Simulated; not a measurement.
# NaHfPCO7 — electric field gradients

The cell is a computed structure from the Materials Project (it need not be an observed phase), atoms as given.

```cif
data_NaHfPCO7
_symmetry_space_group_name_H-M 'P2_1'
_symmetry_Int_Tables_number 4
_cell_length_a 5.5552
_cell_length_b 6.6555
_cell_length_c 9.3080
_cell_angle_alpha 90.000
_cell_angle_beta 92.343
_cell_angle_gamma 90.000
loop_
_atom_site_label
_atom_site_type_symbol
_atom_site_symmetry_multiplicity
_atom_site_Wyckoff_symbol
_atom_site_fract_x
_atom_site_fract_y
_atom_site_fract_z
Na Na 2 a 0.2408 0.5064 0.7964
Hf Hf 2 a 0.7909 0.2333 0.6574
P P 2 a 0.7244 0.7400 0.5612
C C 2 a 0.7233 0.2657 0.9263
O9 O 2 a 0.3128 0.7532 0.9443
O10 O 2 a 0.9405 0.2634 0.8679
O11 O 2 a 0.5479 0.2760 0.8222
O12 O 2 a 0.7793 0.9263 0.6557
O13 O 2 a 0.8003 0.5501 0.6449
O14 O 2 a 0.1321 0.2560 0.5786
O15 O 2 a 0.4515 0.7317 0.5177
```

One atom of each set is listed.

Computed with an electronic-structure code: DFT, PBE, plane waves and PAW, scalar-relativistic, 420 eV cutoff, Γ-centred 4×3×3 k-points, Fermi–Dirac smearing 0.02 eV.

C_Q = eQV_zz/h, which is 24.18 MHz for Q = 1 b and V_zz = 10²¹ V/m²; η = (V_xx − V_yy)/V_zz.

²³Na: I = 3/2, Q = 104.0 mb; 177Hf: I = 7/2, Q = 3365 mb; O-17: I = 5/2, Q = -25.58 mb. Nuclear quadrupole moments: year-2017 set (Pyykkö).

Problem. Which values are expected at the nuclei?

Solution. 

```csv
site,atoms,first shell,"V_xx, V_yy, V_zz (10²¹ V/m²)",η,C_Q (MHz)
Na,2,5 O at 2.17–2.79 Å,"0.13, 1.25, -1.38",0.81,-3.47
Hf,2,6 O at 2.04–2.11 Å,"1.85, 6.28, -8.13",0.54,-662
P,2,4 O at 1.53–1.56 Å,"0.24, 1.01, -1.25",0.62,–
C,2,3 O at 1.23–1.35 Å,"-0.31, -1.89, 2.20",0.72,–
O9,2,"1 C at 1.23 Å, 1 Na at 2.17 Å, angle 130°","3.50, 9.69, -13.18",0.47,8.15
O10,2,"1 C at 1.34 Å, 1 Hf at 2.11 Å, angle 93°; also 1 Na at 2.44 Å","-2.84, -8.48, 11.32",0.50,-7.00
O11,2,"1 C at 1.35 Å, 1 Hf at 2.10 Å, 1 Na at 2.30 Å","-3.34, -8.05, 11.39",0.41,-7.05
O12,2,"1 P at 1.54 Å, 1 Hf at 2.04 Å, angle 144°","-4.46, -5.02, 9.49",0.06,-5.87
O13,2,"1 P at 1.53 Å, 1 Hf at 2.11 Å, angle 148°; also 1 Na at 2.79 Å","-4.11, -5.53, 9.64",0.15,-5.96
O14,2,"1 P at 1.56 Å, 1 Hf at 2.07 Å, angle 143°; also 1 Na at 2.67 Å","-3.91, -5.88, 9.80",0.20,-6.06
O15,2,"1 P at 1.55 Å, 1 Hf at 2.07 Å, angle 143°; also 1 Na at 3.26 Å","-3.30, -6.03, 9.34",0.29,-5.77
```

At O12, O13, O14 and O15 V_zz points along the shorter of its two bonds, to P (within 6°) in each case. At C V_zz stands upright on the plane through its three neighbours (within 4°). At O10 V_zz points along the shorter of its two bonds, to C (within 8°).

P, C have no stable isotope with a ground-state quadrupole moment in the table, so no C_Q is given.

The largest force is 0.6 eV/Å, so the atoms aren't at the calculated equilibrium and relaxing them would move these values. Without spin–orbit coupling the gradients at and beside Hf can be off by some per cent, at some sites by more.

The run took 90 s of wall time (90 s of CPU time) and 0.86 GiB at its peak, on 1 thread of AMD EPYC 7R43 64-Core Processor (Zen 3) (x86_64; 48 cores open to the job, memory cap 2.5 GiB, no GPU), a shared host with a load of 0.5 a core.
